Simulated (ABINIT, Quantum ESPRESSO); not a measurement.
How the electronic dielectric constant moves from PBE to PBEsol, LDA

Computed electronic dielectric constant at each level. The value is the mean of the clamped-ion tensor's diagonal. Brackets give the space group and the cell's volume in Å³ per atom. Not every cell is the stable form of its formula. Spin polarisation and spin-orbit coupling are off unless named.

- PBE: Quantum ESPRESSO (GBRV 1.5 PBE) for SiO2, KTaO3, GaN, PbSe; Quantum ESPRESSO (PseudoDojo 0.4.1 SR PBE standard) for MgO; ABINIT (SG15 NC PBE v1.2) for ZnSe; ABINIT (PseudoDojo NC SR PBE v0.4.1 standard) for CdSe; cutoffs 612 to 1279 eV; k meshes of 128 to 512 points
- PBEsol: Quantum ESPRESSO (GBRV 1.5 PBEsol) for SiO2, KTaO3, GaN, PbSe; ABINIT (PseudoDojo NC SR PBEsol v0.4.1 standard) for ZnSe, CdSe; Quantum ESPRESSO (PseudoDojo 0.4.1 SR PBEsol standard) for MgO; cutoffs 612 to 1279 eV; k meshes of 128 to 512 points
- LDA: Quantum ESPRESSO (GBRV 1.5 LDA) for SiO2, KTaO3, GaN, PbSe; ABINIT (PseudoDojo NC SR LDA v0.4.1 standard) for ZnSe, CdSe; Quantum ESPRESSO (PseudoDojo 0.4.1 SR LDA standard) for MgO; cutoffs 612 to 1279 eV; k meshes of 128 to 512 points

```csv
crystal,PBE,PBEsol,LDA
MgO (Fm-3m; 9.22),3.179,3.218,3.199
"SiO2 (P4_2/mnm, 6 atoms; 8.04)",3.477,3.511,3.500
KTaO3 (Pm-3m; 12.69),5.302,5.411,5.459
GaN (F-43m; 11.44),5.898,5.981,5.924
ZnSe (F-43m; 22.76),7.426,7.585,7.814
CdSe (F-43m; 28.94),7.664,8.036,8.515
PbSe (Fm-3m; 28.67),20.899,22.215,22.988
```

**Question.** How do the values move from PBE?

**Answer.** PBEsol lies above PBE in 7 of 7 crystals, with a median shift of +2.1 % (+1.0 % for SiO2 to +6.3 % for PbSe). LDA lies above PBE in 7 of 7 crystals, with a median shift of +3.0 % (+0.4 % for GaN to +11.1 % for CdSe). The figures use the values as printed. Crystals with small gaps need finer meshes and spin-orbit coupling for this value. Values hold for the database cell as given, which isn't always the measured one. LDA stands for any of its common fits to the electron gas. Columns can differ in potentials, cutoffs and task within a row, which adds scatter of its own. Where several set-ups ran one level, the entry is one near their median; a run lay far from it for PbSe.

Timing: PBE phonon run in Quantum ESPRESSO, 9.3 min on one thread. The hosts were shared with other jobs. The version of Quantum ESPRESSO was 7.5.
